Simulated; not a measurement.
# ZnCdSe2 under changes of volume

One of the cells (25.676 Å³/atom); the others are scaled copies at fixed shape and fractional positions:

```
Cd Se Zn
1.0
     4.15045    0.00000    0.00000
     0.00000    4.15045    0.00000
     0.00000    0.00000    5.96197
Cd Se Zn
1 2 1
Direct
  0.00000 0.00000 0.00000
  0.50000 0.00000 0.27392
  0.00000 0.50000 0.72608
  0.50000 0.50000 0.50000
```

The cell comes from a database or a generator and needn't be the stable form of this composition.

| Quantity | Value |
| --- | --- |
| Program | unnamed code |
| Functional | PBEsol |
| Potentials or basis | built-in PAW |
| Cutoff | 420 eV (not typed: the program's choice for these potentials) |
| k mesh | 7 × 7 × 5 |
| Occupations | fermi-dirac, width 0.05 eV |
| Spin | no spin polarisation |

```csv
volume (Å³/atom),energy over the lowest point (meV/atom),pressure (GPa),gap on the mesh (eV),largest force (eV/Å)
24.135,?,?,?,?
24.649,1.43,1.1,0.77,0.028
25.162,0.00,-0.2,0.72,0.040
25.676,2.32,-1.3,0.66,0.050
26.189,8.00,-2.3,0.61,0.060
26.703,16.66,-3.1,0.56,0.068
27.216,27.98,-3.9,0.50,0.075
```

**Question.** What does the run at 24.135 Å³/atom give?

**Answer.** Energy over the lowest point 7.09 meV/atom; pressure 2.5 GPa; gap on the mesh 0.83 eV; largest force 0.015 eV/Å.

Worked out: A Birch-Murnaghan fit of order 3 (a polynomial in V^(-2/3)) to the other rows has its minimum at 25.09 Å³/atom with B0 = V·E''(V) = 58 GPa and B' = 4.6 at fixed shape and positions, which overstates the stiffness. It gives 7.08 meV/atom at 24.135 Å³/atom, against the run's 7.09, and -dE/dV = 2.5 GPa, against 2.5. A straight line through the other rows of the gap, of slope -2.71 eV per unit of ln V (its deformation potential), extrapolates to 0.83 eV, against the run's 0.83.

Energies are extrapolated to zero smearing.

Caveats: odd divisions of the mesh miss points on the zone boundary, where band edges often lie, so the gap on the mesh can be too wide; the PAW data sets come from PBE, with cores solved anew for the run's functional, which leaves a small shift of forces and pressure.

Spin-orbit coupling on Cd, Se is left out.

Run times: 7 timed runs behind this (PBEsol single point; inputs of 4 atoms) needed 6.3 to 8.5 s of wall time each (median 6.6 s), on one thread of Intel Xeon at 2.3 GHz. Launch command: `dft run input.yaml --threads 1 --pin off --max-ram 3584MiB --backend cpu --events-out ev --progress --plain --runs-dir out`. The hosts were shared, so the times are rough. The program was a development build.
